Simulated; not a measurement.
Density of states of Zn$_{2}$SeS (P-4m2, a = 3.950 Å, b = 3.950 Å, c = 5.587 Å, α = 90.00°, β = 90.00°, γ = 90.00°), in states per eV and primitive cell, averaged over bins of 0.4 eV. Computed with DFT PBE, scalar-relativistic, plane waves, PAW.

Cutoff 420 eV; k points 8×8×6 on the computed 4-atom cell (Γ-centred); Gaussian smearing, width 0.02 eV; no spin polarisation.

The cell is relaxed at this level. The states (both spins) are summed by tetrahedra on a 12×12×9 mesh at the self-consistent density. Energies are bin centres; the table starts no lower than −8 eV and ends at 6 eV, or lower where the solved bands end.

The gap is 1.48 eV at this level, with the zero inside it.

```csv
E − E_F (eV),total,Zn 3d,S 3p,Se 4p,Zn 4s
-7.05,25.27,23.01,1.19,0.81,0.23
-6.65,24.57,23.92,0.13,0.17,0.16
-6.25,0.16,0.16,0.00,0.00,0.00
-5.85,0.29,0.02,0.12,0.08,0.06
-5.45,3.48,0.32,1.13,0.96,0.97
-5.05,2.51,0.34,0.75,0.67,0.61
-4.65,1.28,0.19,0.38,0.34,0.25
-4.25,0.86,0.12,0.31,0.18,0.15
-3.85,1.14,0.12,0.61,0.23,0.09
-3.45,2.75,0.22,1.33,0.96,0.10
-3.05,3.24,0.22,1.45,1.31,0.10
-2.65,3.86,0.24,1.73,1.64,0.07
-2.25,3.85,0.26,1.84,1.53,0.06
-1.85,2.91,0.19,0.98,1.59,0.03
-1.45,2.67,0.17,0.66,1.72,0.02
-1.05,1.12,0.08,0.36,0.65,0.00
-0.65,0.04,0.00,0.01,0.02,0.00
-0.25,0.00,0.00,0.00,0.00,0.00
0.15,0.00,0.00,0.00,0.00,0.00
0.55,0.00,0.00,0.00,0.00,0.00
0.95,0.01,0.00,0.00,0.00,0.00
1.35,0.05,0.00,0.00,0.00,0.03
1.75,0.12,0.00,0.01,0.01,0.06
2.15,0.49,0.00,0.05,0.05,0.25
2.55,1.26,0.00,0.13,0.12,0.55
2.95,2.27,0.01,0.22,0.19,0.80
3.35,3.76,0.01,0.37,0.38,1.29
3.75,2.52,0.01,0.24,0.27,0.81
4.15,1.51,0.00,0.13,0.15,0.40
4.55,1.59,0.00,0.11,0.12,0.31
4.95,3.05,0.01,0.14,0.15,0.35
5.35,2.73,0.00,0.09,0.09,0.20
5.75,1.59,0.00,0.02,0.03,0.03
```

The columns after the total are the main Löwdin projections on the occupied valence shells of the potentials; 2 others are left out. The rest of the total lies in those, in shells that are empty in the free atom, which aren't projected, and between the atoms.

Whether Zn2SeS exists in this form wasn't checked.

Cost: 1 run of about 1.9 core-minutes, on Arm Neoverse V1 (shared hosts).